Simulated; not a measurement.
Li2Se:

```
Se Li
1.0
     0.00000    3.00250    3.00250
     3.00250    0.00000    3.00250
     3.00250    3.00250    0.00000
Se Li
1 2
Cartesian
  0.0000 0.0000 0.0000
  4.5038 4.5038 4.5038
  1.5012 1.5012 1.5012
```

| Property | Result |
| --- | --- |
| Program | unnamed code |
| Task | single point |
| Functional | PBE |
| Potentials or basis | built-in PAW |
| Cutoff | 420 eV (not typed: the program's choice for these potentials) |
| k mesh | 8 × 8 × 8 |
| Occupations | fermi-dirac, width 0.05 eV |
| Spin | no spin polarisation |

On this cell: pressure 0.0 GPa; largest force zero by symmetry; band gap on the k mesh 2.98 eV, indirect (least direct gap 3.38 eV).

The same run follows on a disturbed copy (atoms moved at random, drawn with an rms of 0.05 Å):

```xyz
3
Lattice="0.0000 3.0025 3.0025 3.0025 0.0000 3.0025 3.0025 3.0025 0.0000" Properties=species:S:1:pos:R:3 pbc="T T T"
Se   -0.0164    0.0039   -0.0349
Li    4.5119    4.5046    4.5244
Li    1.5125    1.5426    1.4858
```

What does the disturbed cell give?

The energy moves by +2.0 meV/atom; pressure 0.1 GPa; largest force 0.152 eV/Å; band gap on the k mesh 2.94 eV, indirect (least direct gap 3.34 eV).

Forces on the atoms (eV/Å):
```
Se   0.079  0.060  0.114
Li  -0.037  0.024 -0.113
Li  -0.042 -0.084 -0.002
```

Stress tensor (GPa, compression positive):
```
 0.06  0.13 -0.10
 0.13  0.08  0.01
-0.10  0.01  0.06
```

A k mesh can miss the band edges.

Of two timed runs behind this (PBE single point; inputs of 3 atoms), the shorter needed 0.83 s of wall time and the longer 8.4 s, on 2 threads of Arm Neoverse V1. Launch command: `dft run input.yaml --threads 2 --pin off --max-ram 5120MiB --backend cpu --events-out ev --progress --plain --runs-dir out`. The hosts were shared, and the program was a development build.
